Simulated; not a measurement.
## CuO under changes of volume

One of the cells (10.729 Å³/atom); the others are scaled copies at fixed shape and fractional positions:

```
Cu O
1.0
     2.87950    0.00000    0.00000
     0.03907    2.87928    0.00000
     0.01750    0.01724    5.17634
Cu O
2 2
Direct
  0.00000 0.50000 0.00000
  0.50000 0.00000 0.50000
  0.99842 0.00167 0.74989
  0.00158 0.99833 0.25011
```

The cell comes from a database or a generator and needn't be the stable form of this composition.

```yaml
Program: an electronic-structure code
Functional: PBE
Potentials_or_basis: built-in PAW
Cutoff: "420 eV (not typed: the program's choice for these potentials)"
k_mesh: 9 × 9 × 5
Occupations: fermi-dirac, width 0.05 eV
Spin: no spin polarisation
```

```tsv
volume (Å³/atom)	energy over the lowest point (meV/atom)	pressure (GPa)	largest force (eV/Å)
10.085	54.10	18.6	0.012
10.300	32.49	13.8	0.011
10.515	16.89	9.6	0.011
10.729	6.59	5.8	0.012
10.944	1.13	2.4	0.012
11.158	0.00	-0.6	0.013
11.373	?	?	?
```

Problem. What does the run at 11.373 Å³/atom give?

Solution. Energy over the lowest point 2.70 meV/atom; pressure -3.3 GPa; largest force 0.013 eV/Å.

Worked out: A Birch-Murnaghan fit of order 3 (a polynomial in V^(-2/3)) to the other rows has its minimum at 11.11 Å³/atom with B0 = V·E''(V) = 155 GPa and B' = 4.3 at fixed shape and positions, which overstates the stiffness. It gives 2.80 meV/atom at 11.373 Å³/atom, against the run's 2.70, and -dE/dV = -3.5 GPa, against -3.3.

Energies are extrapolated to zero smearing.

Caveats: the run has no spin polarisation.

Run times: 7 timed runs behind this (PBE single point; inputs of 4 atoms) needed 5.9 to 9.5 s of wall time each (median 7.8 s), on 2 threads of AMD EPYC 7R43 (Zen 3). Launch command: `dft run input.yaml --threads 2 --pin off --max-ram 5120MiB --backend cpu --events-out ev --progress --plain --runs-dir out`. The hosts were shared with other jobs. The program was a development build.
